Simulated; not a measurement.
## TlPt: do energies and stresses tell the same story?

Method: DFT PBE, scalar-relativistic, plane waves, PAW.

Plane waves to 420 eV, a k mesh through Γ of 6×6×10 on the computed 6-atom cell and Gaussian smearing (0.10 eV); no spin polarisation.

Relaxed cell: P6/mmm, a = 6.577 Å, b = 6.577 Å, c = 3.990 Å, α = 90.00°, β = 90.00°, γ = 120.00°, 6 atoms in the primitive cell. Whether it is the stable form of this composition wasn't checked.

Energies at zero smearing and pressures from the stress tensor, at volumes with shape and atoms relaxed:
```json
{"V (Å³/atom)": "23.418", "E − E(first) (meV/atom)": "0.00", "P (GPa)": "3.46"}
{"V (Å³/atom)": "24.166", "E − E(first) (meV/atom)": "-10.90", "P (GPa)": "1.43"}
{"V (Å³/atom)": "24.913", "E − E(first) (meV/atom)": "-13.83", "P (GPa)": "0.00"}
{"V (Å³/atom)": "25.661", "E − E(first) (meV/atom)": "-11.59", "P (GPa)": "-0.94"}
{"V (Å³/atom)": "26.408", "E − E(first) (meV/atom)": "-4.40", "P (GPa)": "-2.01"}
```

**Question.** Check P = −dE/dV between neighbouring volumes, and get the bulk modulus from the pressures alone.

**Answer.** With 1 eV/Å³ = 160.2 GPa:
```csv
middle V (Å³/atom),−ΔE/ΔV (GPa),mean P (GPa)
23.792,2.337,2.445
24.539,0.627,0.717
25.287,-0.479,-0.469
26.034,-1.543,-1.474
```

The two differ by 0.11 GPa at most. The mean of two end pressures misses the average over a step by about ΔV² P″/12, up to 0.05 GPa here; with that taken off 0.12 GPa remains, from the smearing term (the stress is the derivative of the free energy), the finite cutoff, the mesh or the relaxation's tolerance. Around V = 24.913 Å³/atom, the two neighbours give B = −V ΔP/ΔV = 24.913 × 2.37 / 1.495 = 39.6 GPa, against B0 = 41.2 GPa from the Birch–Murnaghan fit of the energies.

Spin–orbit coupling is left out, which can shift energies with elements as heavy as these.

Wall times with 6 atoms in the input, where recorded: PBE fixed-volume relaxation (4 runs), 32 to 40 s each on 2 threads of virtual AMD Turin (Zen 5); PBE single point, 1.8 min on 2 threads of Arm Neoverse N1; PBE cell relaxation, 1.9 min on 2 threads of Arm Neoverse N1. Launch command: `dft run input.yaml --threads 2 --pin off --max-ram 5120MiB --backend cpu --events-out ev --progress --plain --runs-dir out`. This isn't a like-for-like benchmark. The hosts were shared with other jobs. The program was a development build.
